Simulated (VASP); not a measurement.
## SbAs: single point with PBE

SbAs:

```xyz
2
Lattice="2.0128 1.1621 3.6123 -2.0128 1.1621 3.6123 0.0000 -2.3241 3.6123" Properties=species:S:1:pos:R:3 pbc="T T T"
Sb    0.0000    0.0000    5.4185
As    0.0000    0.0000    0.0000
```

Measurements of this composition are mostly on another form, of space group No. 160.

* Program: VASP 6.6.1
* Task: single point
* Functional: PBE
* Potentials or basis: VASP PAW PBE potentials, release 64 (Sb, As)
* Cutoff: 520 eV
* k mesh: 8 × 8 × 8
* Occupations: gaussian, width 0.02 eV
* Spin: no spin polarisation

```yaml
Pressure: -1.3 GPa
Band_gap_on_the_k_mesh: none (metal or under the smearing width)
```

Stress tensor (GPa, compression positive):
```
 0.00  0.00  0.00
 0.00  0.00  0.00
 0.00  0.00 -3.87
```

Levels at points of the mesh, in eV from the Fermi level:
```
           k point  band 1  band 2  band 3  band 4  band 5  band 6  band 7  band 8  band 9  band 10
(0.00, 0.00, 0.00)  -13.35   -5.15   -2.44   -1.27   -1.27    3.56    3.56    4.00    4.75     5.87
(0.50, 0.00, 0.00)  -10.95   -9.78   -1.26   -0.85   -0.77   -0.08   -0.03    0.47    8.37     8.70
(0.50, 0.50, 0.00)  -10.87   -7.79   -5.93   -4.05   -3.29    2.53    5.34    5.59    7.08     9.75
(0.50, 0.50, 0.50)  -11.23  -10.21   -0.47   -0.47    0.35    0.35    0.46    1.27    8.51     9.37
```

Run time: 20 s on 1 thread of Intel(R) Xeon(R) Platinum 8488C (Sapphire Rapids), on a shared host, peak memory 0.19 GiB.

Spin-orbit coupling is left out, which matters for the levels of Sb.
